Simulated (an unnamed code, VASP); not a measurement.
# Two plane-wave programs on CaO2

```
Ca O
1.0
     3.69298    0.00000    0.00000
    -1.84649    3.19822    0.00000
     0.00000    0.00000    3.55240
Ca O
1 2
Direct
  0.00000 0.00000 0.00000
  0.33333 0.66667 0.71582
  0.66667 0.33333 0.28418
```

The cell comes from a database or a generator and needn't be the stable form of this composition.

Alike in both runs: task single point; functional PBE; k mesh 6 × 6 × 4; occupations gaussian, width 0.1 eV; collinear spin.

|  | VASP | unnamed code |
| --- | --- | --- |
| version | VASP 6.6.1 | unnamed code |
| potentials or method | VASP PAW PBE potentials, release 64 (Ca_sv, O) | scalar-relativistic, plane waves, PAW |
| plane-wave cutoff (eV) | 520 | 420 |
| valence electrons in the cell | 22 | 22 |

|  | VASP | unnamed code | unnamed code less VASP |
| --- | --- | --- | --- |
| gap on the k mesh at the Fermi level (eV) | none | none | - |
| pressure (GPa) | -0.4 | -0.7 | -0.33 |
| largest component of the traceless stress (GPa) | 0.22 | 0.42 | +0.206 |
| rms of the force components (eV/Å) | 0.001 | 0.014 | +0.0128 |
| net moment per atom (μB) | 0.67 | 0.67 | 0.000 |
| size of the moment on the site where the two differ most (μB) | 0.84 | 0.97 | +0.127 |

Site moments also hang on the region over which each program counts them. Atom by atom the forces differ by 0.015 eV/Å (rms over components). A gap of «none» marks a metal or a gap that the smearing closes. With one functional, cell and mesh, what is left measures potentials, basis and numerics.

Caveats: the k mesh is coarse (spacing up to 0.44 Å⁻¹), so the values aren't converged.

Time and hardware:

- unnamed code: 12 s of wall time on 1 thread (processor not recorded), started by `dft run input.yaml --threads 1 --pin off --max-ram 1331MiB --backend cpu --events-out ev --progress --plain --runs-dir out`.

Each run was timed once on a host shared with other jobs, which can slow it. A time includes anything else that the run computed. The unnamed code was a development build.
